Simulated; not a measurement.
YbSi2:

```
Yb Si
1.0
     3.77100    0.00000    0.00000
    -1.88550    3.26578    0.00000
     0.00000    0.00000    4.09800
Yb Si
1 2
Direct
  0.00000 0.00000 0.00000
  0.66667 0.33333 0.50000
  0.33333 0.66667 0.50000
```

Program: an electronic-structure code. Alike in all runs: potentials or basis built-in PAW; spin collinear, ferromagnetic start; cell as given; cutoff (eV) 420; smearing fermi-dirac 0.05 eV. Hardware: 2 threads of Intel(R) Xeon(R) Processor @ 2.50GHz (Skylake/Cascade Lake) (shared host).

Q: Order these runs on this cell by their wall time, lowest first.
A. task projected density of states; level PBEsol+U; U Yb f U = 5 eV; k mesh 8 × 8 × 7; hubbard projectors ortho-atomic (the default); double counting fll (the default)
B. task single point; level PBEsol; fixed moment (μB) 1.5; k mesh 7 × 7 × 6
C. task projected density of states; level PBEsol; k mesh 8 × 8 × 7

A: B (9.3 s), C (21 s), A (130 s).

Caveats: spin-orbit coupling is left out, which moves the levels of the heavy elements; without U or exact exchange the f levels are misplaced, which can close gaps and shift moments and volumes (some runs); the starting moments weren't kept (some runs); the magnetic or orbital state may not be the lowest (some runs); the total moment is fixed, so each spin has its own Fermi level (some runs).
